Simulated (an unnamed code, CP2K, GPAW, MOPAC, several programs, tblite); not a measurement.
# What cheap methods get right for YOF, part 2 of 3

Aim: run YOF through methods of unlike cost and see what each gets.

Several programs; a static lattice, no spin polarisation. The steps go on from the part before.

**4. GFN1-xTB (tight binding, tblite 0.8.0)**

run.py

```python
import json
from ase import Atoms
from ase.build import make_supercell
from ase.units import Bohr, GPa, Hartree
from tblite.interface import Calculator

atoms = Atoms(['Y', 'Y', 'O', 'O', 'F', 'F'],
              cell=[[3.83312516, 0.0, 0.0], [0.0, 3.83312516, 0.0], [0.0, 0.0, 5.45014323]],
              scaled_positions=[[0.5, 0.0, 0.71132532], [0.0, 0.5, 0.28867468], [0.0, 0.0, 0.5], [0.5, 0.5, 0.5], [0.5, 0.5, 0.0], [0.0, 0.0, 0.0]],
              pbc=True)
cluster = make_supercell(atoms, [[3, 0, 0], [0, 3, 0], [0, 0, 2]])
calc = Calculator('GFN1-xTB', cluster.numbers, cluster.positions / Bohr, lattice=cluster.cell[:] / Bohr, periodic=cluster.pbc)
calc.set('temperature', 0.02 / Hartree)
calc.set('max-iter', 150)
res = calc.singlepoint()
levels = res.get('orbital-energies') * Hartree
nv = round(res.get('orbital-occupations').sum() / 2)
cells = len(cluster) // len(atoms)
out = {'energy_per_cell': res.get('energy') * Hartree / cells, 'homo': levels[nv - 1], 'lumo': levels[nv],
       'stress': (-res.get('virial') * Hartree / cluster.get_volume() / GPa).tolist(), 'charges': res.get('charges')[:len(atoms)].tolist(), 'electrons': 2 * nv / cells}
json.dump(out, open('results.json', 'w'))
for key, value in out.items():
    print(key, value)
```

The run is started by

```sh
> python run.py
```

The log of the run:

```text
------------------------------------------------------------
  cycle        total energy    energy error   density error
------------------------------------------------------------
      1     -356.1598504931  -3.5586027E+02   1.1188776E+00
      2     -270.2014473409   8.5958403E+01   2.3767122E+00
      3     -368.8472334841  -9.8645786E+01   8.0878239E-01
      4     -387.4310872370  -1.8583854E+01   4.6200344E-01
      5     -387.2802934562   1.5079378E-01   4.0438168E-01
      6     -393.6670607492  -6.3867673E+00   1.3311958E-01
      7     -394.5284777212  -8.6141697E-01   6.4265961E-02
      8     -394.7462713600  -2.1779364E-01   3.6968524E-02
      9     -394.7652861869  -1.9014827E-02   2.6897019E-02
     10     -394.7611204439   4.1657430E-03   3.0858224E-02
     11     -394.7575203634   3.6000805E-03   2.5637076E-02
     12     -394.7593785293  -1.8581659E-03   2.2834984E-02
     13     -394.7611082709  -1.7297415E-03   2.2562638E-02
     14     -394.7626911791  -1.5829082E-03   2.2329459E-02
     15     -394.7768899249  -1.4198746E-02   2.0035226E-02
     16     -394.7416901921   3.5199733E-02   2.5646108E-02
     17     -394.7230078327   1.8682359E-02   2.8751047E-02
     18     -394.7428207563  -1.9812924E-02   2.5931289E-02
     19     -394.7951500663  -5.2329310E-02   1.6737187E-02
     20     -394.7726741978   2.2475869E-02   2.0573580E-02
     21     -394.8227982800  -5.0124082E-02   8.7232094E-03
     22     -394.8328775045  -1.0079224E-02   3.0211886E-03
     23     -394.8311398441   1.7376604E-03   4.5315570E-03
     24     -394.8341696900  -3.0298459E-03   5.6392592E-04
     25     -394.8341931836  -2.3493610E-05   3.6657583E-04
     26     -394.8334892890   7.0389465E-04   2.1901080E-03
     27     -394.8341423192  -6.5303022E-04   6.7095080E-04
     28     -394.8341996084  -5.7289231E-05   2.4296841E-04
     29     -394.8342009016  -1.2932240E-06   2.2244878E-04
     30     -394.8341802409   2.0660765E-05   4.3093016E-04
     31     -394.8341892714  -9.0304665E-06   3.5286633E-04
     32     -394.8342067395  -1.7468176E-05   8.6328594E-05
     33     -394.8342070656  -3.2605038E-07   7.2659647E-05
     34     -394.8342078665  -8.0088438E-07   3.4983495E-06
------------------------------------------------------------

energy_per_cell -596.8881136599767
homo -16.171021040640735
lumo -16.17101802750161
stress [[3.2988461912245235, -1.2856180307155074e-05, 1.2771779301795438e-05], [-1.28561803072904e-05, 3.2988461912241003, -1.2771779310745807e-05], [1.2771779301608215e-05, -1.2771779310687395e-05, 2.5657785122125714]]
charges [0.8570334382176926, 0.8570597940242107, -0.518583973234291, -0.5185844715871184, -0.33845672476816535, -0.3384598567578121]
electrons 32.0
```

No gap; pressure 3.1 GPa. The 108 atoms of the cluster fold only a few k-points onto the zone centre, so gap and energy may not be converged in the cluster's size.

Further single points at scaled volumes (the reference cell, shape and fractional coordinates held; logs not shown):

```tsv
volume (Å³/atom)	energy (meV/atom, from the lowest)
11.74	71.2
12.55	31.7
13.35	9.5
14.15	0.0
14.95	0.4
```

A third-order Birch-Murnaghan fit gives V₀ = 14.51 Å³ an atom and B₀ = 31 GPa, with shape and fractional coordinates held.

**5. PBE/DZVP (small basis, CP2K 2026.2)**

A small atomic basis brings errors of its own in gap and pressure, and the grid adds noise to the pressure.

run.inp

```
&GLOBAL
 PROJECT run
 RUN_TYPE ENERGY_FORCE
 PRINT_LEVEL LOW
&END GLOBAL
&FORCE_EVAL
 METHOD QS
 STRESS_TENSOR ANALYTICAL
 &DFT
  BASIS_SET_FILE_NAME BASIS_MOLOPT
  POTENTIAL_FILE_NAME GTH_POTENTIALS
  &QS
   EXTRAPOLATION USE_GUESS
  &END QS
  &MGRID
   CUTOFF 700
   REL_CUTOFF 50
  &END MGRID
  &XC
   &XC_FUNCTIONAL PBE
   &END XC_FUNCTIONAL
  &END XC
  &KPOINTS
   SCHEME MONKHORST-PACK 5 5 5
   SYMMETRY F
   FULL_GRID F
  &END KPOINTS
  &SCF
   ADDED_MOS 12
   EPS_SCF 1e-6
   MAX_SCF 80
   &DIAGONALIZATION
   &END DIAGONALIZATION
   &MIXING
    METHOD BROYDEN_MIXING
    ALPHA 0.3
   &END MIXING
   &SMEAR
    METHOD FERMI_DIRAC
    ELECTRONIC_TEMPERATURE [K] 232
   &END SMEAR
   &PRINT
    &ITERATION_INFO
    &END ITERATION_INFO
   &END PRINT
  &END SCF
  &PRINT
   &BAND_STRUCTURE
    FILE_NAME bands.bs
    ADDED_MOS 6
    &KPOINT_SET
     UNITS B_VECTOR
     SPECIAL_POINT 0.00000000 0.00000000 0.00000000
     NPOINTS 0
    &END KPOINT_SET
    &KPOINT_SET
     UNITS B_VECTOR
     SPECIAL_POINT 0.00000000 0.50000000 0.00000000
     NPOINTS 0
    &END KPOINT_SET
    &KPOINT_SET
     UNITS B_VECTOR
     SPECIAL_POINT 0.50000000 0.50000000 0.00000000
     NPOINTS 0
    &END KPOINT_SET
    &KPOINT_SET
     UNITS B_VECTOR
     SPECIAL_POINT 0.00000000 0.00000000 0.50000000
     NPOINTS 0
    &END KPOINT_SET
    &KPOINT_SET
     UNITS B_VECTOR
     SPECIAL_POINT 0.00000000 0.50000000 0.50000000
     NPOINTS 0
    &END KPOINT_SET
    &KPOINT_SET
     UNITS B_VECTOR
     SPECIAL_POINT 0.50000000 0.50000000 0.50000000
     NPOINTS 0
    &END KPOINT_SET
    &KPOINT_SET
     UNITS B_VECTOR
     SPECIAL_POINT 0.24479200 0.24479200 -0.50000000
     NPOINTS 0
    &END KPOINT_SET
    &KPOINT_SET
     UNITS B_VECTOR
     SPECIAL_POINT 0.25000000 0.00000000 0.00000000
     NPOINTS 0
    &END KPOINT_SET
    &KPOINT_SET
     UNITS B_VECTOR
     SPECIAL_POINT 0.00000000 0.25000000 0.00000000
     NPOINTS 0
    &END KPOINT_SET
    &KPOINT_SET
     UNITS B_VECTOR
     SPECIAL_POINT 0.00000000 0.00000000 0.25000000
     NPOINTS 0
    &END KPOINT_SET
    &KPOINT_SET
     UNITS B_VECTOR
     SPECIAL_POINT 0.25000000 0.25000000 0.00000000
     NPOINTS 0
    &END KPOINT_SET
    &KPOINT_SET
     UNITS B_VECTOR
     SPECIAL_POINT 0.25000000 0.00000000 0.25000000
     NPOINTS 0
    &END KPOINT_SET
    &KPOINT_SET
     UNITS B_VECTOR
     SPECIAL_POINT 0.00000000 0.25000000 0.25000000
     NPOINTS 0
    &END KPOINT_SET
    &KPOINT_SET
     UNITS B_VECTOR
     SPECIAL_POINT 0.25000000 0.25000000 0.25000000
     NPOINTS 0
    &END KPOINT_SET
   &END BAND_STRUCTURE
  &END PRINT
 &END DFT
 &SUBSYS
  &CELL
   A 3.83312516 0.00000000 0.00000000
   B 0.00000000 3.83312516 0.00000000
   C 0.00000000 0.00000000 5.45014323
  &END CELL
  &COORD
   SCALED
   Y 0.50000000 -0.00000000 0.71132532
   Y -0.00000000 0.50000000 0.28867468
   O 0.00000000 0.00000000 0.50000000
   O 0.50000000 0.50000000 0.50000000
   F 0.50000000 0.50000000 -0.00000000
   F -0.00000000 -0.00000000 -0.00000000
  &END COORD
  &KIND Y
   BASIS_SET DZVP-MOLOPT-SR-GTH
   POTENTIAL GTH-PBE
  &END KIND
  &KIND O
   BASIS_SET DZVP-MOLOPT-SR-GTH
   POTENTIAL GTH-PBE
  &END KIND
  &KIND F
   BASIS_SET DZVP-MOLOPT-SR-GTH
   POTENTIAL GTH-PBE
  &END KIND
 &END SUBSYS
 &PRINT
  &STRESS_TENSOR
  &END STRESS_TENSOR
  &FORCES
  &END FORCES
 &END PRINT
&END FORCE_EVAL
```

The run is started by

```sh
> cp2k.psmp -i run.inp
```

The log of the run, shortened:

```text
[...]
 CP2K| version string:                                       CP2K version 2026.2
[...]
                             - Atoms:                                          6
[...]
                             - Spherical basis functions:                    104
[...]
 Number of electrons:                                                         48
[...]
  *** SCF run converged in    14 steps ***
[...]
  Overlap energy of the core charge distribution:               0.00000000000032
  Self energy of the core charge distribution:               -355.39715246436242
  Core Hamiltonian energy:                                     92.03729410818984
  Hartree energy:                                             132.48970203896320
  Exchange-correlation energy:                                -26.85626124774740
  Electronic entropic energy:                                  -0.00000000000000
  Fermi energy:                                                 0.29134949906098
  Total energy:                                              -157.72641756495645
  Total energy (extrapolated to T->0):                       -157.72641756495645
[...]
 ENERGY| Total FORCE_EVAL ( QS ) energy [hartree]           -157.726416445456209
[...]
```

Gap 5.15 eV; pressure 3.2 GPa.

Further single points at scaled volumes (the reference cell, shape and fractional coordinates held; logs not shown):

```tsv
volume (Å³/atom)	energy (meV/atom, from the lowest)
11.74	143.4
12.55	40.4
13.35	0.0
14.15	4.5
14.95	42.5
```

A third-order Birch-Murnaghan fit gives V₀ = 13.64 Å³ an atom and B₀ = 137 GPa, with shape and fractional coordinates held.

**6. PBE/SZV (small basis, CP2K 2026.2)**

run.inp

```
&GLOBAL
 PROJECT run
 RUN_TYPE ENERGY_FORCE
 PRINT_LEVEL LOW
&END GLOBAL
&FORCE_EVAL
 METHOD QS
 STRESS_TENSOR ANALYTICAL
 &DFT
  BASIS_SET_FILE_NAME BASIS_MOLOPT
  POTENTIAL_FILE_NAME GTH_POTENTIALS
  &QS
   EXTRAPOLATION USE_GUESS
  &END QS
  &MGRID
   CUTOFF 700
   REL_CUTOFF 50
  &END MGRID
  &XC
   &XC_FUNCTIONAL PBE
   &END XC_FUNCTIONAL
  &END XC
  &KPOINTS
   SCHEME MONKHORST-PACK 5 5 5
   SYMMETRY F
   FULL_GRID F
  &END KPOINTS
  &SCF
   ADDED_MOS 12
   EPS_SCF 1e-6
   MAX_SCF 80
   &DIAGONALIZATION
   &END DIAGONALIZATION
   &MIXING
    METHOD BROYDEN_MIXING
    ALPHA 0.3
   &END MIXING
   &SMEAR
    METHOD FERMI_DIRAC
    ELECTRONIC_TEMPERATURE [K] 232
   &END SMEAR
   &PRINT
    &ITERATION_INFO
    &END ITERATION_INFO
   &END PRINT
  &END SCF
  &PRINT
   &BAND_STRUCTURE
    FILE_NAME bands.bs
    ADDED_MOS 6
    &KPOINT_SET
     UNITS B_VECTOR
     SPECIAL_POINT 0.00000000 0.00000000 0.00000000
     NPOINTS 0
    &END KPOINT_SET
    &KPOINT_SET
     UNITS B_VECTOR
     SPECIAL_POINT 0.00000000 0.50000000 0.00000000
     NPOINTS 0
    &END KPOINT_SET
    &KPOINT_SET
     UNITS B_VECTOR
     SPECIAL_POINT 0.50000000 0.50000000 0.00000000
     NPOINTS 0
    &END KPOINT_SET
    &KPOINT_SET
     UNITS B_VECTOR
     SPECIAL_POINT 0.00000000 0.00000000 0.50000000
     NPOINTS 0
    &END KPOINT_SET
    &KPOINT_SET
     UNITS B_VECTOR
     SPECIAL_POINT 0.00000000 0.50000000 0.50000000
     NPOINTS 0
    &END KPOINT_SET
    &KPOINT_SET
     UNITS B_VECTOR
     SPECIAL_POINT 0.50000000 0.50000000 0.50000000
     NPOINTS 0
    &END KPOINT_SET
    &KPOINT_SET
     UNITS B_VECTOR
     SPECIAL_POINT 0.24479200 0.24479200 -0.50000000
     NPOINTS 0
    &END KPOINT_SET
    &KPOINT_SET
     UNITS B_VECTOR
     SPECIAL_POINT 0.25000000 0.00000000 0.00000000
     NPOINTS 0
    &END KPOINT_SET
    &KPOINT_SET
     UNITS B_VECTOR
     SPECIAL_POINT 0.00000000 0.25000000 0.00000000
     NPOINTS 0
    &END KPOINT_SET
    &KPOINT_SET
     UNITS B_VECTOR
     SPECIAL_POINT 0.00000000 0.00000000 0.25000000
     NPOINTS 0
    &END KPOINT_SET
    &KPOINT_SET
     UNITS B_VECTOR
     SPECIAL_POINT 0.25000000 0.25000000 0.00000000
     NPOINTS 0
    &END KPOINT_SET
    &KPOINT_SET
     UNITS B_VECTOR
     SPECIAL_POINT 0.25000000 0.00000000 0.25000000
     NPOINTS 0
    &END KPOINT_SET
    &KPOINT_SET
     UNITS B_VECTOR
     SPECIAL_POINT 0.00000000 0.25000000 0.25000000
     NPOINTS 0
    &END KPOINT_SET
    &KPOINT_SET
     UNITS B_VECTOR
     SPECIAL_POINT 0.25000000 0.25000000 0.25000000
     NPOINTS 0
    &END KPOINT_SET
   &END BAND_STRUCTURE
  &END PRINT
 &END DFT
 &SUBSYS
  &CELL
   A 3.83312516 0.00000000 0.00000000
   B 0.00000000 3.83312516 0.00000000
   C 0.00000000 0.00000000 5.45014323
  &END CELL
  &COORD
   SCALED
   Y 0.50000000 -0.00000000 0.71132532
   Y -0.00000000 0.50000000 0.28867468
   O 0.00000000 0.00000000 0.50000000
   O 0.50000000 0.50000000 0.50000000
   F 0.50000000 0.50000000 -0.00000000
   F -0.00000000 -0.00000000 -0.00000000
  &END COORD
  &KIND Y
   BASIS_SET SZV-MOLOPT-SR-GTH
   POTENTIAL GTH-PBE
  &END KIND
  &KIND O
   BASIS_SET SZV-MOLOPT-SR-GTH
   POTENTIAL GTH-PBE
  &END KIND
  &KIND F
   BASIS_SET SZV-MOLOPT-SR-GTH
   POTENTIAL GTH-PBE
  &END KIND
 &END SUBSYS
 &PRINT
  &STRESS_TENSOR
  &END STRESS_TENSOR
  &FORCES
  &END FORCES
 &END PRINT
&END FORCE_EVAL
```

The run is started by

```sh
> cp2k.psmp -i run.inp
```

The log of the run, shortened:

```text
[...]
 CP2K| version string:                                       CP2K version 2026.2
[...]
                             - Atoms:                                          6
[...]
                             - Spherical basis functions:                     36
[...]
 Number of electrons:                                                         48
[...]
  *** SCF run converged in    13 steps ***
[...]
  Overlap energy of the core charge distribution:               0.00000000000032
  Self energy of the core charge distribution:               -355.39715246436242
  Core Hamiltonian energy:                                     94.54150299210676
  Hartree energy:                                             130.48290129965906
  Exchange-correlation energy:                                -27.17562689539520
  Electronic entropic energy:                                  -0.00000000000000
  Fermi energy:                                                 0.40038166180327
  Total energy:                                              -157.54837506799146
  Total energy (extrapolated to T->0):                       -157.54837506799146
[...]
 ENERGY| Total FORCE_EVAL ( QS ) energy [hartree]           -157.548360274624741
[...]
```

Gap 4.73 eV; pressure 2.9 GPa.

Further single points at scaled volumes (the reference cell, shape and fractional coordinates held; logs not shown):

```tsv
volume (Å³/atom)	energy (meV/atom, from the lowest)
11.74	153.1
12.55	41.6
13.35	0.0
14.15	8.0
14.95	52.7
```

A third-order Birch-Murnaghan fit gives V₀ = 13.58 Å³ an atom and B₀ = 153 GPa, with shape and fractional coordinates held.

(Part 2 of 3 ends here.)
